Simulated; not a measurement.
YbS:

```
Yb S
1.0
     0.00000    2.83850    2.83850
     2.83850    0.00000    2.83850
     2.83850    2.83850    0.00000
Yb S
1 1
Direct
  0.50000 0.50000 0.50000
  0.00000 0.00000 0.00000
```

Base run:

```yaml
Program: an electronic-structure code
Functional: PBEsol
Potentials_or_basis: all-electron LAPW, scalar-relativistic
Cutoff: 230 eV (chosen from the basis error)
Basis_error_allowed: 0.001 eV/atom
k_mesh: 8 × 8 × 8
Occupations: fermi-dirac, width 0.05 eV
Spin: collinear spin, ferromagnetic start
Starting_moments: "[1.0, 0.0] μB"
Hubbard_terms: Yb f U = 4 eV
```

Its results: band gap on the k mesh 0.31 eV, indirect (least direct gap 0.55 eV); pressure -3.2 GPa; net moment 0.00 μB per cell.

**Question.** The run is repeated on the same cell with these changes: hubbard terms from Yb f U = 4 eV to Yb f U = 6 eV. What comes out?

**Answer.** Band gap on the k mesh 0.85 eV, indirect (least direct gap 1.22 eV); pressure -2.4 GPa; net moment 0.00 μB per cell.

Caveats: the magnetic state may not be the lowest; an open f shell can end in a state above the lowest; U is the effective U less J, on atomic orbitals that reach past the spheres; spin-orbit coupling is left out, which moves the levels of the heavy elements.

A k mesh can miss the band edges.

Of two timed runs behind this (inputs of 2 atoms), the shorter needed 86 s of wall time and the longer 89 s, on 2 threads of Arm Neoverse V2. Launch command: `dft run input.yaml --threads 2 --pin off --max-ram 6144MiB --backend cpu --events-out ev --progress --plain --runs-dir out`. The hosts were shared, so the times are rough. The program was a development build.
